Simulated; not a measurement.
**Run times of several calculations on TiO2 with carbon replacing Ti**

TiO2 with carbon replacing Ti, neutral cell. Cell: 48 atoms, space group C2, a = 8.673 Å, b = 8.673 Å, c = 8.673 Å, α = 116.79°, β = 100.95°, γ = 111.05°.

All runs are DFT with the program on 4 threads of AMD EPYC 9R45 (Zen 5) (x86_64; 90 cores open to the job, memory cap 8.0 GiB, no GPU), a shared host.

(1) Rank the runs by wall time, shortest first.
A. single point at relaxed positions, r2SCAN, 500 eV, 3×3×3 k-points, smearing 0.01 eV
B. single point, PBE, 420 eV, 3×3×3 k-points, smearing 0.01 eV
C. relaxation of the ions, PBE, 420 eV, 3×3×3 k-points, smearing 0.01 eV

Answers

(1) B (27 s, 2.9 GiB), A (52 s, 4.2 GiB), C (4 min, 3.3 GiB).
